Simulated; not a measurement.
Crystal: Ti3Si.

```
Ti Si
1.0
     0.00000    3.14436    3.14436
     3.14436    0.00000    3.14436
     3.14436    3.14436    0.00000
Ti Si
3 1
Cartesian
  0.0000 0.0000 0.0000
  1.5722 1.5722 1.5722
  4.7165 4.7165 4.7165
  3.1444 3.1444 3.1444
```

The cell comes from a database or a generator and needn't be the stable form of this composition.

Program: an electronic-structure code. Alike in all runs: task band structure; potentials or basis all-electron LAPW, scalar-relativistic; no spin polarisation; cell as given; k mesh 7 × 7 × 7; cutoff (eV) 230; smearing fermi-dirac 0.05 eV; basis error allowed 0.002 eV/atom.

**Question.** Order these runs on this cell by their pressure, lowest first.
A. level PBEsol
B. level r2SCAN
C. level LDA

**Answer.** C (-9.1 GPa), A (-5.0 GPa), B (-2.0 GPa).

Cost: 3 timed runs behind this (inputs of 4 atoms) took 9.2 to 13 s of wall time each, on 2 threads of Intel Xeon Platinum 8375C (Ice Lake). The hosts were shared, and the program was a development build.
